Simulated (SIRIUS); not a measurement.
# Ga2O3 (P1) in SIRIUS: a series of runs

The runs below take Ga2O3 through single point, with PBE.

All numbers are computed with SIRIUS 7.12.0; they aren't measurements. Logs are shortened: lines on timing, memory, paths and dates and some standing lists are left out, and cuts for length are marked. The log counts tension as positive stress, the text compression.

## 1. The structure

The typed cell holds 10 atoms: a = 5.194 Å, b = 5.408 Å, c = 5.506 Å, α = 56.08°, β = 53.68°, γ = 54.68°.

## 2. Single point, PBE

File sirius.json:

```json
{
  "control": {
    "processing_unit": "cpu",
    "verbosity": 2,
    "num_bands_to_print": 58,
    "print_forces": true,
    "print_stress": true
  },
  "parameters": {
    "electronic_structure_method": "pseudopotential",
    "xc_functionals": ["XC_GGA_X_PBE", "XC_GGA_C_PBE"],
    "gk_cutoff": 9.2,
    "pw_cutoff": 18.4,
    "ngridk": [3, 3, 3],
    "shiftk": [0, 0, 0],
    "smearing": "fermi_dirac",
    "smearing_width": 0.0018374661,
    "num_bands": 58,
    "num_mag_dims": 0,
    "num_dft_iter": 100,
    "energy_tol": 1e-08,
    "density_tol": 1e-06
  },
  "iterative_solver": {
    "type": "davidson",
    "min_tolerance": 1e-10
  },
  "mixer": {
    "type": "anderson",
    "beta": 0.7,
    "max_history": 8
  },
  "settings": {
    "tol_ne": 1e-10,
    "pseudo_grid_cutoff": 6.5
  },
  "unit_cell": {
    "lattice_vectors": [
      [4.38023634095, 2.377514420648, 8.455137764465],
      [-4.82067892842, 2.699845931691, 8.596647826608],
      [0.058926006936, -5.677418694719, 8.718644406714]
    ],
    "atom_coordinate_units": "lattice",
    "atom_types": ["Ga", "O"],
    "atom_files": {
      "Ga": "Ga.json",
      "O": "O.json"
    },
    "atoms": {
      "Ga": [
        [0.35532441, 0.35765176, 0.35486328],
        [0.14258232, 0.14427422, 0.14809317],
        [0.64684635, 0.64193288, 0.64522376],
        [0.85928943, 0.85230765, 0.85449679]
      ],
      "O": [
        [0.55159001, 0.94817659, 0.25058366],
        [0.2498911, 0.55249629, 0.94857095],
        [0.94469321, 0.25448621, 0.54970061],
        [0.44761172, 0.05485042, 0.74694518],
        [0.74921867, 0.44349733, 0.05594139],
        [0.05295279, 0.75032667, 0.44558121]
      ]
    }
  }
}
```

Potentials or basis: PseudoDojo 0.4.1 PBE standard (scalar relativistic).

Launch:

```console
$ upf_to_json Ga.upf
$ upf_to_json O.upf
$ OMP_NUM_THREADS=4 sirius.scf --input=sirius.json --output=out.json --task=0
```

The program printed:

```text
[info] SIRIUS version : 7.12.0
[info] number of MPI ranks           : 1
[info] MPI grid                      : 1 1
[info] maximum number of OMP threads : 4
[fft] FFT context for density and potential
[fft] =====================================
[fft]   comm size                             : 1
[fft]   plane wave cutoff                     : 18.4
[fft]   grid size                             : 60 64 64   total : 245760
[fft]   grid limits                           : -29 30   -31 32   -31 32
[fft]   number of G-vectors within the cutoff : 34073
[fft]   local number of G-vectors             : 34073
[fft]   number of G-shells                    : 34073
[fft] FFT context for coarse grid
[fft] =====================================
[fft]   comm size                             : 1
[fft]   plane wave cutoff                     : 18.4
[fft]   grid size                             : 60 64 64   total : 245760
[fft]   grid limits                           : -29 30   -31 32   -31 32
[fft]   number of G-vectors within the cutoff : 34073
[fft]   local number of G-vectors             : 34073
[fft]   number of G-shells                    : 34073
[unit cell] lattice vectors
[unit cell]   a1 :       4.3802363409      2.3775144206      8.4551377645
[unit cell]   a2 :      -4.8206789284      2.6998459317      8.5966478266
[unit cell]   a3 :       0.0589260069     -5.6774186947      8.7186444067
[unit cell] reciprocal lattice vectors
[unit cell]   b1 :       0.7013912796      0.4123893875      0.2637998436
[unit cell]   b2 :      -0.6663564487      0.3654185707      0.2424574109
[unit cell]   b3 :      -0.0231605017     -0.7602310103      0.2257690785
[unit cell] unit cell volume :       648.08597629 [a.u.^3]
[unit cell] 1/sqrt(omega)    :         0.03928110
[unit cell] MT volume        :         0.00000000 ( 0.00%)
[unit cell] IT volume        :       648.08597629 (100.00%)
[unit cell] number of atom types : 2
[unit cell] type id : 0 symbol : Ga mt_radius :  19.010000 num_atoms : 4
[unit cell] type id : 1 symbol :  O mt_radius :   9.350000 num_atoms : 6
[unit cell] total number of atoms : 10
[unit cell] number of symmetry classes : 10
[unit cell] number of PAW atoms : 0
[unit cell] atom id  type id  class id             position                      vector_field
[unit cell] ------------------------------------------------------------------------------------------
[unit cell]      0        0        0      0.35532   0.35765   0.35486      0.00000   0.00000   0.00000
[unit cell]      1        0        1      0.14258   0.14427   0.14809      0.00000   0.00000   0.00000
[unit cell]      2        0        2      0.64685   0.64193   0.64522      0.00000   0.00000   0.00000
[unit cell]      3        0        3      0.85929   0.85231   0.85450      0.00000   0.00000   0.00000
[unit cell]      4        1        4      0.55159   0.94818   0.25058      0.00000   0.00000   0.00000
[unit cell]      5        1        5      0.24989   0.55250   0.94857      0.00000   0.00000   0.00000
[unit cell]      6        1        6      0.94469   0.25449   0.54970      0.00000   0.00000   0.00000
[unit cell]      7        1        7      0.44761   0.05485   0.74695      0.00000   0.00000   0.00000
[unit cell]      8        1        8      0.74922   0.44350   0.05594      0.00000   0.00000   0.00000
[unit cell]      9        1        9      0.05295   0.75033   0.44558      0.00000   0.00000   0.00000
[unit cell] atom id         position (Cartesian, a.u.)
[unit cell] ---------------------------------------------
[unit cell]      0      -0.146809   -0.204314    9.172850
[unit cell]      1      -0.062229   -0.112277    3.737000
[unit cell]      2      -0.223192   -0.392199   16.613122
[unit cell]      3      -0.294459   -0.507264   22.042453
[unit cell]      4      -2.139994    2.448676   14.999660
[unit cell]      5      -1.512930   -3.299660   15.132733
[unit cell]      6       2.943575   -0.187785   14.967884
[unit cell]      7       1.740243   -3.028430   10.768498
[unit cell]      8       1.147093    2.661050   10.635071
[unit cell]      9      -3.358882   -0.378089   10.782881
[unit cell] class id : 0 atom id : 0
[unit cell] class id : 1 atom id : 1
[unit cell] class id : 2 atom id : 2
[unit cell] class id : 3 atom id : 3
[unit cell] class id : 4 atom id : 4
[unit cell] class id : 5 atom id : 5
[unit cell] class id : 6 atom id : 6
[... 367 lines left out ...]
[find] Energy
[find] --------------------------------------------------------------------------------
[find] valence_eval_sum               :       3.42735213
[find] <rho|V^{XC}>                   :     -82.74446614
[find] <rho|E^{XC}>                   :    -109.42248250
[find] <mag|B^{XC}>                   :       0.00000000
[find] <rho|V^{H}>                    :     193.15557669
[find] one-electron contribution      :    -106.98375842 (Ha),    -213.96751684 (Ry)
[find] hartree contribution           :      96.57778835
[find] xc contribution                :    -109.42248250
[find] ewald contribution             :    -285.44808134
[find] PAW contribution               :       0.00000000
[find] smearing (-TS)                 :      -0.00000000
[find] SCF correction                 :       0.00000120
[find] Total energy                   :    -405.27653271 (Ha),    -810.55306542 (Ry)
[find] Free energy (E-TS)             :    -405.27653271 (Ha),    -810.55306542 (Ry)
[find] band gap (eV)                  :       2.79054077
[find] Efermi                         :       0.43222375
[find] iteration : 18, RMS (target) : 2.6020e-07 (1.0000e-06) , energy difference (target) : 4.5475e-13 (1.0000e-08)
[find] bands are converged : true
[find] iterative solver converged : false
[find] converged after 19 SCF iterations!
[find] Charges and magnetic moments
[find] --------------------------------------------------------------------------------
[find] total charge          : 88.000000
[find] Energy
[find] --------------------------------------------------------------------------------
[find] valence_eval_sum               :       3.42735213
[find] <rho|V^{XC}>                   :     -82.74446614
[find] <rho|E^{XC}>                   :    -109.42248250
[find] <mag|B^{XC}>                   :       0.00000000
[find] <rho|V^{H}>                    :     193.15557669
[find] one-electron contribution      :    -106.98375842 (Ha),    -213.96751684 (Ry)
[find] hartree contribution           :      96.57778835
[find] xc contribution                :    -109.42248250
[find] ewald contribution             :    -285.44808134
[find] PAW contribution               :       0.00000000
[find] smearing (-TS)                 :      -0.00000000
[find] SCF correction                 :       0.00000120
[find] Total energy                   :    -405.27653271 (Ha),    -810.55306542 (Ry)
[find] Free energy (E-TS)             :    -405.27653271 (Ha),    -810.55306542 (Ry)
[find] band gap (eV)                  :       2.79054077
[find] Efermi                         :       0.43222375
[ground_state] === stress tensor components [kbar] ===
[ground_state] === stress_kin ===
[ground_state] -97075.626715 -110.122631   11.845706
[ground_state]  -110.122631-96976.733503  -15.186543
[ground_state]    11.845706  -15.186543-97194.316972
[ground_state] === stress_har ===
[ground_state] -15512.987444 -441.336127 -476.043289
[ground_state]  -441.336127-15177.693060 -832.186675
[ground_state]  -476.043289 -832.186675-13152.518765
[ground_state] === stress_ewald ===
[ground_state] 41390.558891 -874.364302 -961.589316
[ground_state]  -874.36430242162.584706-1547.660547
[ground_state]  -961.589316-1547.66054746031.073700
[ground_state] === stress_vloc ===
[ground_state] -3548.370694 1303.397905 1397.226947
[ground_state]  1303.397905-4641.372679 2338.036772
[ground_state]  1397.226947 2338.036772-10367.369436
[ground_state] === stress_xc ===
[ground_state] -11457.332975   -1.142667   -1.226988
[ground_state]    -1.142667-11456.146712   -2.217645
[ground_state]    -1.226988   -2.217645-11449.242559
[ground_state] === stress_core ===
[ground_state] 23644.992593    1.083196   -0.462366
[ground_state]     1.08319623643.958230   -0.203540
[ground_state]    -0.462366   -0.20354023647.307895
[ground_state] === stress_nonloc ===
[ground_state] 62368.142838   23.934589   -7.908031
[ground_state]    23.93458962347.051538    1.652610
[ground_state]    -7.908031    1.65261062423.245005
[ground_state] === stress_us_nl ===
[ground_state] 62368.142838   23.934589   -7.908031
[ground_state]    23.93458962347.051538    1.652610
[ground_state]    -7.908031    1.65261062423.245005
[ground_state] === stress_total ===
[ground_state]  -190.623506  -98.550038  -38.157337
[ground_state]   -98.550038  -98.351479  -57.765569
[ground_state]   -38.157337  -57.765569  -61.821133
[ground_state] ==== total Forces in Ha/bohr =====
[ground_state] atom:    0, force:       0.0103029     -0.0147079     -0.0057927
[ground_state] atom:    1, force:       0.0042168      0.0006831      0.0009853
[ground_state] atom:    2, force:      -0.0151456      0.0102552      0.0026200
[ground_state] atom:    3, force:      -0.0080260      0.0033788     -0.0013625
[ground_state] atom:    4, force:       0.0065573      0.0028335     -0.0002270
[ground_state] atom:    5, force:      -0.0017097     -0.0031501     -0.0030791
[ground_state] atom:    6, force:       0.0030766     -0.0052286     -0.0034071
[ground_state] atom:    7, force:      -0.0032163     -0.0066191      0.0003215
[ground_state] atom:    8, force:       0.0013916      0.0135670      0.0055721
[ground_state] atom:    9, force:       0.0025532     -0.0010140      0.0043682
[ground_state] ==== ultrasoft contribution from Qij =====
[ground_state] atom:    0, force:       0.0000000      0.0000000      0.0000000
[ground_state] atom:    1, force:       0.0000000      0.0000000      0.0000000
[ground_state] atom:    2, force:       0.0000000      0.0000000      0.0000000
[ground_state] atom:    3, force:       0.0000000      0.0000000      0.0000000
[ground_state] atom:    4, force:       0.0000000      0.0000000      0.0000000
[ground_state] atom:    5, force:       0.0000000      0.0000000      0.0000000
[ground_state] atom:    6, force:       0.0000000      0.0000000      0.0000000
[ground_state] atom:    7, force:       0.0000000      0.0000000      0.0000000
[ground_state] atom:    8, force:       0.0000000      0.0000000      0.0000000
[ground_state] atom:    9, force:       0.0000000      0.0000000      0.0000000
[ground_state] ==== non-local contribution from Beta-projector =====
[ground_state] atom:    0, force:      -0.0018781     -0.0191242     -0.0420252
[ground_state] atom:    1, force:       0.0044948     -0.0106091      0.0372209
[ground_state] atom:    2, force:      -0.0037905      0.0159049      0.0410656
[ground_state] atom:    3, force:      -0.0078223      0.0149713     -0.0417116
[ground_state] atom:    4, force:       0.0249146      0.0473570     -0.0659551
[ground_state] atom:    5, force:      -0.0727792      0.1599971     -0.0220377
[ground_state] atom:    6, force:      -0.0443653     -0.0160395      0.0835816
[ground_state] atom:    7, force:      -0.0243185     -0.0453822      0.0480017
[ground_state] atom:    8, force:       0.0538246     -0.1521854      0.0157599
[ground_state] atom:    9, force:       0.0469902      0.0110295     -0.0656976
[ground_state] ==== contribution from local potential =====
[ground_state] atom:    0, force:      -0.5374262      0.3863514     -2.2428988
[ground_state] atom:    1, force:       0.0171281      0.0395961      2.3692447
[ground_state] atom:    2, force:       0.7082031     -0.1749973      2.2404685
[ground_state] atom:    3, force:      -0.0349708     -0.2578728     -2.2931796
[ground_state] atom:    4, force:      -1.3777706      0.2016298     -0.4160696
[ground_state] atom:    5, force:       0.3027598     -0.2153056     -0.0407559
[ground_state] atom:    6, force:       0.4046077      1.2034235      0.5791387
[ground_state] atom:    7, force:       1.3076335     -0.1123080      0.3431633
[ground_state] atom:    8, force:      -0.3216766     -0.0146843      0.0024857
[ground_state] atom:    9, force:      -0.4435057     -1.0617481     -0.5295160
[ground_state] ==== contribution from core density =====
[ground_state] atom:    0, force:      -0.0002875     -0.0014496     -0.0025914
[ground_state] atom:    1, force:       0.0004243     -0.0011890      0.0021117
[ground_state] atom:    2, force:      -0.0002600      0.0010739      0.0026610
[ground_state] atom:    3, force:      -0.0004199      0.0017416     -0.0025493
[ground_state] atom:    4, force:      -0.0017560     -0.0013908      0.0019796
[ground_state] atom:    5, force:       0.0025427     -0.0052665      0.0007737
[ground_state] atom:    6, force:       0.0015210      0.0014163     -0.0023603
[ground_state] atom:    7, force:       0.0016196      0.0014365     -0.0014352
[ground_state] atom:    8, force:      -0.0019113      0.0046763     -0.0006494
[ground_state] atom:    9, force:      -0.0017250     -0.0010546      0.0017748
[ground_state] ==== Ewald forces from ions =====
[ground_state] atom:    0, force:       0.5498948     -0.3804856      2.2817227
[ground_state] atom:    1, force:      -0.0178304     -0.0271148     -2.4075921
[ground_state] atom:    2, force:      -0.7192982      0.1682737     -2.2815752
[ground_state] atom:    3, force:       0.0351867      0.2445388      2.3360781
[ground_state] atom:    4, force:       1.3611692     -0.2447624      0.4798181
[ground_state] atom:    5, force:      -0.2342329      0.0574249      0.0589409
[ground_state] atom:    6, force:      -0.3586868     -1.1940289     -0.6637672
[ground_state] atom:    7, force:      -1.2881510      0.1496346     -0.3894082
[ground_state] atom:    8, force:       0.2711549      0.1757604     -0.0120242
[ground_state] atom:    9, force:       0.4007937      1.0507593      0.5978071
[~DFT_ground_state] local op. applied: 31365
[~DFT_ground_state] evp. work count: 2157.58
[~DFT_ground_state] number of iterative solver steps: 814
```

Wall time 90 s (4 threads of AMD EPYC 9R14 (Zen 4), shared host); peak memory 0.85 GiB.

Results:

| Property | Result |
| --- | --- |
| Free energy | -11028.1363 eV |
| Pressure | 11.7 GPa |
| Largest force | 0.970 eV/Å |
| Band gap on the k mesh | 2.79 eV |

Forces in eV/Å, atoms in the order of the input:
```
Ga   0.530 -0.756 -0.298
Ga   0.217  0.035  0.051
Ga  -0.779  0.527  0.135
Ga  -0.413  0.174 -0.070
O    0.337  0.146 -0.012
O   -0.088 -0.162 -0.158
O    0.158 -0.269 -0.175
O   -0.165 -0.340  0.017
O    0.072  0.698  0.287
O    0.131 -0.052  0.225
```

Caveat: the k mesh is coarse (spacing up to 0.54 Å⁻¹), so the values aren't converged; an odd mesh through Γ misses points on the zone boundary, where band edges often lie.

## 3. Single point, PBE

sirius.json: that of step 2 with these lines changed.

```diff
@@ -11,4 +11,4 @@
     "xc_functionals": ["XC_GGA_X_PBE", "XC_GGA_C_PBE"],
-    "gk_cutoff": 9.2,
-    "pw_cutoff": 18.4,
+    "gk_cutoff": 6.7,
+    "pw_cutoff": 20.0,
     "ngridk": [3, 3, 3],
@@ -33,4 +33,3 @@
   "settings": {
-    "tol_ne": 1e-10,
-    "pseudo_grid_cutoff": 6.5
+    "tol_ne": 1e-10
   },
```

Potentials or basis: JTH 2.0 PBE (PAW).

Launch:

```console
$ upf_to_json Ga.GGA_PBE-JTH.UPF
$ upf_to_json O.GGA_PBE-JTH.UPF
$ OMP_NUM_THREADS=4 sirius.scf --input=sirius.json --output=out.json --task=0
```

The program printed:

```text
[info] SIRIUS version : 7.12.0
[info] number of MPI ranks           : 1
[info] MPI grid                      : 1 1
[info] maximum number of OMP threads : 4
[fft] FFT context for density and potential
[fft] =====================================
[fft]   comm size                             : 1
[fft]   plane wave cutoff                     : 20
[fft]   grid size                             : 72 72 72   total : 373248
[fft]   grid limits                           : -35 36   -35 36   -35 36
[fft]   number of G-vectors within the cutoff : 43770
[fft]   local number of G-vectors             : 43770
[fft]   number of G-shells                    : 43770
[fft] FFT context for coarse grid
[fft] =====================================
[... 597 lines left out ...]
[ground_state] atom:    7, force:       1.3085946     -0.1110084      0.3413971
[ground_state] atom:    8, force:      -0.3237219     -0.0096547      0.0016855
[ground_state] atom:    9, force:      -0.4448334     -1.0622457     -0.5271710
[ground_state] ==== contribution from core density =====
[ground_state] atom:    0, force:      -0.0001253      0.0002987      0.0004191
[ground_state] atom:    1, force:      -0.0000776      0.0000895     -0.0003159
[ground_state] atom:    2, force:       0.0002376     -0.0002162     -0.0003802
[ground_state] atom:    3, force:       0.0001386     -0.0001970      0.0003653
[ground_state] atom:    4, force:      -0.0000017     -0.0000003      0.0000005
[ground_state] atom:    5, force:       0.0000011     -0.0000019      0.0000004
[ground_state] atom:    6, force:       0.0000005      0.0000015     -0.0000004
[ground_state] atom:    7, force:       0.0000015      0.0000005     -0.0000004
[ground_state] atom:    8, force:      -0.0000008      0.0000012     -0.0000004
[ground_state] atom:    9, force:      -0.0000008     -0.0000011      0.0000002
[ground_state] ==== Ewald forces from ions =====
[ground_state] atom:    0, force:       0.5498948     -0.3804856      2.2817227
[ground_state] atom:    1, force:      -0.0178304     -0.0271148     -2.4075921
[ground_state] atom:    2, force:      -0.7192982      0.1682737     -2.2815752
[ground_state] atom:    3, force:       0.0351867      0.2445388      2.3360781
[ground_state] atom:    4, force:       1.3611692     -0.2447624      0.4798181
[ground_state] atom:    5, force:      -0.2342329      0.0574249      0.0589409
[ground_state] atom:    6, force:      -0.3586868     -1.1940289     -0.6637672
[ground_state] atom:    7, force:      -1.2881510      0.1496346     -0.3894082
[ground_state] atom:    8, force:       0.2711549      0.1757604     -0.0120242
[ground_state] atom:    9, force:       0.4007937      1.0507593      0.5978071
[~DFT_ground_state] local op. applied: 44529
[~DFT_ground_state] evp. work count: 3157.89
[~DFT_ground_state] number of iterative solver steps: 1042
```

It took 64 s on 4 threads of AMD EPYC 9R14 (Zen 4), shared host; peak memory 0.94 GiB.

What came out:

| Quantity | Value |
| --- | --- |
| Free energy | -18532.2223 eV |
| Pressure | 12.3 GPa |
| Largest force | 0.969 eV/Å |
| Band gap on the k mesh | 2.74 eV |

Forces on the atoms (eV/Å):
```
Ga   0.537 -0.748 -0.301
Ga   0.211  0.034  0.055
Ga  -0.787  0.520  0.137
Ga  -0.406  0.176 -0.076
O    0.330  0.136 -0.002
O   -0.079 -0.176 -0.154
O    0.168 -0.265 -0.185
O   -0.158 -0.332  0.009
O    0.062  0.710  0.282
O    0.122 -0.057  0.234
```

Caveat: the k mesh is coarse (spacing up to 0.54 Å⁻¹), so the values aren't converged; an odd mesh through Γ misses points on the zone boundary, where band edges often lie.

(Part 1 of 2 ends here.)
